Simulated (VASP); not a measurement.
Wanted: the native input for a VASP 6.6.1 run.

| Quantity | Value |
| --- | --- |
| Task | relaxation of cell and atoms |
| Functional | HSE06 |
| Potentials or basis | VASP PAW PBE potentials, release 64 (Te, Mg) |
| Cutoff | 600 eV |
| k mesh | 6 × 6 × 6 |
| Occupations | gaussian, width 0.02 eV |
| Spin | no spin polarisation |
| Ladder | gaps |
| Grid for exact exchange (PRECFOCK) | Fast |
| Screening parameter | 0.2 1/A |
| Further INCAR settings | ALGO = Normal; EDIFF = 1e-06; IBRION = 2; EDIFFG = -0.01; NSW = 40; ISIF = 3 |

MgTe:

```
Te Mg
1.0
     0.00000    2.97240    2.97240
     2.97240    0.00000    2.97240
     2.97240    2.97240    0.00000
Te Mg
1 1
Direct
  0.50000 0.50000 0.50000
  0.00000 0.00000 0.00000
```

The cell comes from a database or a generator and needn't be the stable form of this composition.

These files were run (other wordings do the same):

POSCAR

```
MgTe
1.0
    0.0000000000      2.9723952200      2.9723952200
    2.9723952200      0.0000000000      2.9723952200
    2.9723952200      2.9723952200      0.0000000000
Te Mg
1 1
Direct
    0.5000000000      0.5000000000      0.5000000000
    0.0000000000      0.0000000000      0.0000000000
```

INCAR.step1

```
  ALGO = Normal
  EDIFF = 1E-5
  ENCUT = 600
  GGA = PE
  ISMEAR = 0
  KPAR = 4
  LASPH = T
  LCHARG = F
  LREAL = F
  LWAVE = T
  NELM = 60
  PREC = Accurate
  SIGMA = 0.02
```

INCAR.step2

```
  ALGO = Normal
  EDIFF = 1E-6
  EDIFFG = -0.01
  ENCUT = 600
  GGA = PE
  HFSCREEN = 0.2
  IBRION = 2
  ISIF = 3
  ISMEAR = 0
  ISTART = 1
  KPAR = 4
  LASPH = T
  LCHARG = F
  LHFCALC = T
  LREAL = F
  LWAVE = F
  NELM = 60
  NSW = 40
  PREC = Accurate
  PRECFOCK = Fast
  SIGMA = 0.02
```

KPOINTS

```
k-points
0
Gamma
  6 6 6
```

Potentials or basis: VASP PAW PBE potentials, release 64 (Te, Mg).

Launch:

```sh
$ cat potpaw_PBE.64/Te/POTCAR potpaw_PBE.64/Mg/POTCAR > POTCAR
$ cp INCAR.step1 INCAR
$ mpirun -np 4 vasp_std > vasp.out
$ cp INCAR.step2 INCAR
$ mpirun -np 4 vasp_std > vasp.out
```

It gave:

```yaml
Relaxed_volume: 25.94 Å³/atom
Relaxed_cell: a = 4.186 Å, b = 4.186 Å, c = 4.186 Å, α = 60.00°, β = 60.00°, γ = 60.00°
Space_group_after_relaxing_to_0.05_Å: Fm-3m (No. 225)
Energy_gained_by_relaxing: 0.6 meV/atom
Ionic_steps: 3
Pressure_after_relaxing: 0.0 GPa
Band_gap_on_the_k_mesh: 1.06 eV, indirect (least direct gap 2.99 eV)
```

Caveat: the PAW data sets were made with another functional, which shifts forces and pressure a little; spin-orbit coupling is left out, which moves the levels of the heavy elements.

Wall time 3 min on 4 MPI ranks on Intel(R) Xeon(R) 6975P-C (Granite Rapids), with other jobs on the host, peak memory 0.32 GiB a rank.
